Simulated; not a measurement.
A 2-atom cell of CsH (Pm-3m) from a materials database, relaxed with r2SCAN in a plane-wave code. The symmetry is Pm-3m (No. 221, cubic); conventional cell a = 3.813 Å, 27.72 Å³ an atom. Cs has 8 H at 3.30 Å; H has 8 Cs at 3.30 Å.

The axes x, y and z are those of this cell:
```
CELL_PARAMETERS angstrom
3.81307 0.00000 0.00000
0.00000 3.81307 0.00000
0.00000 0.00000 3.81307
ATOMIC_POSITIONS crystal
Cs 0.00000 0.00000 0.00000
H 0.50000 0.50000 0.50000
```

Unstrained: PBE gives an indirect gap of 2.682 eV, from R to X; the least direct gap is 2.756 eV at R. With r2SCAN the gap is 3.182 eV and direct, at R. The HSE06 gap is indirect, 3.621 eV (R to X), below the direct gap of 3.662 eV at R. Meshes: PBE 6×6×6, r2SCAN 6×6×6, HSE06 4×4×4. Strains are changes of length per length, and xy shears are angles. After each strain the atoms were relaxed again with r2SCAN in this cell and within any symmetry left, so distortions that break it or need a larger cell weren't tested; points keep the names that they have in the unstrained zone. No spin polarisation and no zero-point or thermal motion.

Question: One strain changed the r2SCAN stress by xx -1.53, yy -1.53, zz -0.01 GPa (compression positive) and the gap by -0.246 eV (PBE), -0.197 eV (r2SCAN), -0.277 eV (HSE06). Which kind of strain was it, and roughly how large?

Answer: Epitaxial +4.46 % in the xy plane, free normal strain +0.40 %. The pattern of the stress gives the kind; the size needs the stiffness, so it is an estimate.

Question: Estimate what xy shear, engineering strain (angle) -3.88 % does to the gap.

Answer: PBE: the gap goes from 2.682 to 2.641 eV (-0.041 eV); it turns from indirect (R → X) to direct (R). r2SCAN: the gap goes from 3.182 to 3.060 eV (-0.122 eV). HSE06: the gap goes from 3.621 to 3.544 eV (-0.078 eV); it turns from indirect (R → X) to direct (R). The r2SCAN energy rises by 0.8 meV an atom.

Question: One strain changed the r2SCAN stress by xx -1.34, yy -1.34, zz -1.34 GPa (compression positive) and the gap by -0.264 eV (PBE), -0.225 eV (r2SCAN), -0.307 eV (HSE06). Which kind of strain was it, and roughly how large?

Answer: Isotropic +4.37 % on every length. The pattern of the stress gives the kind; the size needs the stiffness, so it is an estimate.

Question: One strain changed the r2SCAN stress by xx -1.70, yy -1.70, zz +0.18 GPa (compression positive) and the gap by -0.274 eV (PBE), -0.228 eV (r2SCAN), -0.308 eV (HSE06). Which kind of strain was it, and roughly how large?

Answer: Biaxial +5.05 % in x and y, z held. The pattern of the stress gives the kind; the size needs the stiffness, so it is an estimate.

The runs are scalar-relativistic, without spin-orbit coupling.

The meshes of the hybrids are coarse, so their gaps aren't converged to the digits shown.

Wall-clock times with 2 atoms in the input: PBE single point (5 runs), 0.55 to 1.1 s each; r2SCAN single point (5 runs), 1.2 to 2.4 s each; HSE06 single point (5 runs), 12 to 14 s each. They ran on 4 threads of Arm Neoverse V1. Launch command: `dft run input.yaml --threads 4 --pin off --max-ram 4608MiB --backend cpu --events-out ev --progress --plain --runs-dir out`. Each time covers all that its run computed. The hosts were shared, so the times are rough. The program was a development build.
